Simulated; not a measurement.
Geometry optimisation: input, command and trajectory.

```yaml
crystal:
  lattice:
    - [-2.0507567684, 2.0507567684, 3.4050314919]
    - [2.0507567684, -2.0507567684, 3.4050314919]
    - [2.0507567684, 2.0507567684, -3.4050314919]
  atoms:
    - { symbol: Sr, position: [0.0, 0.0, 0.0] }
    - { symbol: C, position: [0.4080240998, 0.4080240998, 0.0] }
    - { symbol: C, position: [0.5919759002, 0.5919759002, 0.0] }
basis:
  ecutwfc: 500
kpoints:
  mp_grid: { grid: [10, 10, 10] }
hamiltonian:
  xc: r2scan
scf:
  occupations: { method: gaussian, width: 0.02 }
output:
  forces: true
  stress: true
  eigenvalues: true
relax:
  adjacent_minimum: "off"
  f_tol: 0.005
  max_steps: 80
  cell: { stress_tol: 0.05 }
```

```bash
dft run input.yaml --threads 1 --pin off --max-ram 2560MiB --backend cpu --events-out ev --progress --plain --runs-dir out
```

All numbers below come from DFT r2SCAN, scalar-relativistic, plane waves, PAW.

Of 4 frames 3 are shown, positions in Å and forces in eV/Å; the SCF threshold varies from step to step. Steps run on the plane waves of an earlier cell, with a Pulay correction in the pressure. The basis is chosen afresh for the last frame, the zero of the energies, and at times for earlier ones too; energy and pressure step there, also at an unchanged geometry. The mark taken_back stands on steps that the optimiser undid.

```xyz
3
Lattice="-2.0508 2.0508 3.4050 2.0508 -2.0508 3.4050 2.0508 2.0508 -3.4050" Properties=species:S:1:pos:R:3:forces:R:3 pbc="T T T" step=1 free_energy_over_end_meV_per_atom=0.01 pressure_GPa=-0.05
Sr    0.0000    0.0000    0.0000    0.0000    0.0000    0.0000
C     0.0000    0.0000    2.7787    0.0000    0.0000   -0.0134
C     0.0000    0.0000    4.0314    0.0000    0.0000    0.0134
3
Lattice="-2.0498 2.0498 3.3992 2.0498 -2.0498 3.3992 2.0498 2.0498 -3.3992" Properties=species:S:1:pos:R:3:forces:R:3 pbc="T T T" step=2 free_energy_over_end_meV_per_atom=0.01 pressure_GPa=0.09 taken_back
Sr    0.0000    0.0000    0.0000    0.0000    0.0000    0.0000
C     0.0000    0.0000    2.7727    0.0000    0.0000    0.0132
C     0.0000    0.0000    4.0256    0.0000    0.0000   -0.0132
3
Lattice="-2.0505 2.0505 3.4028 2.0505 -2.0505 3.4028 2.0505 2.0505 -3.4028" Properties=species:S:1:pos:R:3:forces:R:3 pbc="T T T" step=4 free_energy_over_end_meV_per_atom=0.00 pressure_GPa=0.00
Sr    0.0000    0.0000    0.0000    0.0000    0.0000    0.0000
C     0.0000    0.0000    2.7764    0.0000    0.0000   -0.0008
C     0.0000    0.0000    4.0292    0.0000    0.0000    0.0008
```

Time: 42 s on 1 thread of Intel(R) Xeon(R) Platinum 8488C (Sapphire Rapids), with other jobs on the host, peak memory 0.64 GiB.